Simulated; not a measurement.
## Relaxation path: ScPt

DFT, PBE, PAW with the program's default frozen-core files, scalar-relativistic; a Γ-centred 13×13×13 k mesh, Fermi–Dirac smearing of 0.05 eV, no spin polarisation. The run relaxes cell and atoms at a target pressure of 0 GPa.

Command: `dft run input.yaml --threads 2 --pin off --max-ram 5120MiB --backend cpu --events-out ev --progress --plain --runs-dir out` It took 7 s on 2 threads of Arm Neoverse V1 (shared host), peak memory 0.36 GiB.

```yaml
crystal:
  lattice:
    - [3.27, 0.0, 0.0]
    - [0.0, 3.27, 0.0]
    - [0.0, 0.0, 3.27]
  atoms:
    - { symbol: Sc, position: [0.5, 0.5, 0.5] }
    - { symbol: Pt, position: [0.0, 0.0, 0.0] }
kpoints:
  mp_grid: { grid: [13, 13, 13] }
scf:
  occupations: { method: fermi_dirac, width: 0.05 }
hamiltonian:
  xc: pbe
  pseudopotentials: { kind: paw }
output:
  forces: true
  stress: true
relax:
  f_tol: 0.005
  max_steps: 50
  cell: {}
```

Each step lists its free energy a cell above the last geometry, the pressure, the cell vectors (Å), and Cartesian positions (Å) with forces (eV/Å).

The first step:

```
step 1  dF = 14.44 meV  P = 4.47 GPa
  cell 3.2700 0.0000 0.0000  0.0000 3.2700 0.0000  0.0000 0.0000 3.2700
  Sc 1.6350 1.6350 1.6350   0.0000 0.0000 0.0000
  Pt 0.0000 0.0000 0.0000   0.0000 0.0000 0.0000
```

Spin–orbit coupling is left out, which matters for the heavy atoms.

Q: Where does the relaxation end, and by which steps?

A: After 4 geometries, with conventional a, b, c = 3.304, 3.304, 3.304 Å, at 18.028 Å³/atom (+3.12 % against the start) in space group Pm-3m, with a shortest distance of 2.861 Å. The further steps:
```
step 2  dF = 42.28 meV  P = -6.46 GPa  (not accepted)
  cell 3.3627 0.0000 0.0000  0.0000 3.3627 0.0000  0.0000 0.0000 3.3627
  Sc 1.6814 1.6814 1.6814   0.0000 0.0000 0.0000
  Pt 0.0000 0.0000 0.0000   0.0000 0.0000 0.0000
step 3  dF = 0.15 meV  P = -0.38 GPa
  cell 3.3066 0.0000 0.0000  0.0000 3.3066 0.0000  0.0000 0.0000 3.3066
  Sc 1.6533 1.6533 1.6533   0.0000 0.0000 0.0000
  Pt 0.0000 0.0000 0.0000   0.0000 0.0000 0.0000
step 4  dF = 0.00 meV  P = -0.01 GPa
  cell 3.3036 0.0000 0.0000  0.0000 3.3036 0.0000  0.0000 0.0000 3.3036
  Sc 1.6518 1.6518 1.6518   0.0000 0.0000 0.0000
  Pt 0.0000 0.0000 0.0000   0.0000 0.0000 0.0000
step 5  dF = -0.32 meV  P = -0.01 GPa  (same geometry on a basis chosen anew; earlier energies don't compare to the last digit)
  cell 3.3036 0.0000 0.0000  0.0000 3.3036 0.0000  0.0000 0.0000 3.3036
  Sc 1.6518 1.6518 1.6518   0.0000 0.0000 0.0000
  Pt 0.0000 0.0000 0.0000   0.0000 0.0000 0.0000
```
